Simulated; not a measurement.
The system is YSi2Ru2.

```
Ru Y Si
1.0
    -2.07785    2.07785    4.76855
     2.07785   -2.07785    4.76855
     2.07785    2.07785   -4.76855
Ru Y Si
2 1 2
Direct
  0.25000 0.75000 0.50000
  0.75000 0.25000 0.50000
  0.00000 0.00000 0.00000
  0.62500 0.62500 0.00000
  0.37500 0.37500 0.00000
```

```yaml
Program: an electronic-structure code
Task: relaxation of cell and atoms
Functional: PBEsol
Potentials_or_basis: built-in PAW
Cutoff: "420 eV (not typed: the program's choice for these potentials)"
k_mesh: 9 × 9 × 9
Occupations: fermi-dirac, width 0.05 eV
Spin: no spin polarisation
```

At the start: volume 16.47 Å³/atom.

Where does the relaxation end?

It ends after 5 steps and the volume is 16.26 Å³/atom (-1.3 %); space group I4/mmm (No. 139, to 0.05 Å).

Step by step:
```tsv
step	energy change (eV)	largest force (eV/Å)	volume (Å³)
1	0.0000	1.1859	82.35
2	-0.0707	0.4198	80.46
3	-0.0819	0.0967	81.90
4	-0.0848	0.0087	81.30
5	-0.0846	0.0086	81.30
```

Final structure:
```xyz
5
Lattice="-2.0681 2.0681 4.7524 2.0681 -2.0681 4.7524 2.0681 2.0681 -4.7524" Properties=species:S:1:pos:R:3 pbc="T T T"
Ru    2.0681    0.0000    2.3762
Ru    0.0000    2.0681    2.3762
Y     0.0000    0.0000    0.0000
Si    0.0000    0.0000    6.0005
Si    0.0000    0.0000    3.5043
```

Caveat: the plane-wave basis is chosen anew once the cell has moved, so the energies of steps on either side of that aren't comparable; the PAW data sets come from PBE, with cores solved anew for the run's functional, which leaves a small shift of forces and pressure.

Run time: a run of the PBEsol cell relaxation behind this (5 atoms in its input) took 42 s of wall time on one thread of Intel Xeon at 2.3 GHz, with a peak memory of 0.53 GiB. Launch command: `dft run input.yaml --threads 1 --pin off --max-ram 3584MiB --backend cpu --events-out ev --progress --plain --runs-dir out`. The host was shared with other jobs. The program was a development build.
